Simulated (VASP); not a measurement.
## NbRu3: equation of state with PBE

Crystal: NbRu3.

```xyz
4
Lattice="2.7751 0.0000 0.0000 -1.3875 2.4033 0.0000 0.0000 0.0000 9.0133" Properties=species:S:1:pos:R:3 pbc="T T T"
Ru    0.0000    1.6022    2.1190
Ru    0.0000    1.6022    6.8943
Ru    0.0000    0.0000    0.0000
Nb    0.0000    0.0000    4.5066
```

The cell comes from a database or a generator and needn't be the stable form of this composition.

| Quantity | Value |
| --- | --- |
| Program | VASP 6.6.1 |
| Task | equation of state |
| Functional | PBE |
| Potentials or basis | VASP PAW PBE potentials, release 64 (Ru_pv, Nb_sv) |
| Cutoff | 520 eV |
| k mesh | 11 × 11 × 3 |
| Occupations | fermi-dirac, width 0.05 eV |
| Spin | no spin polarisation |
| Further INCAR settings | ALGO = Normal; EDIFF = 1e-07; NBANDS = 36 |

| Property | Result |
| --- | --- |
| Equilibrium volume | 14.83 Å³/atom |
| Bulk modulus at fixed shape and positions | 263 GPa |
| Pressure derivative of the bulk modulus | 4.7 |

Energy against volume, from the lowest point:
| volume (Å³/atom) | energy (meV/atom) |
| --- | --- |
| 14.126 | 29.12 |
| 14.427 | 8.73 |
| 14.727 | 0.00 |
| 15.028 | 1.68 |
| 15.328 | 12.63 |
| 15.629 | 31.81 |
| 15.930 | 58.36 |

All runs of the series together: 7.2 min on 1 thread of AMD EPYC 9R45 96-Core Processor (Zen 5), with other jobs on the host.

Caveat: the cell was scaled at fixed shape and fractional positions, which overstates the stiffness of a crystal with free parameters, most of all of layers and chains.
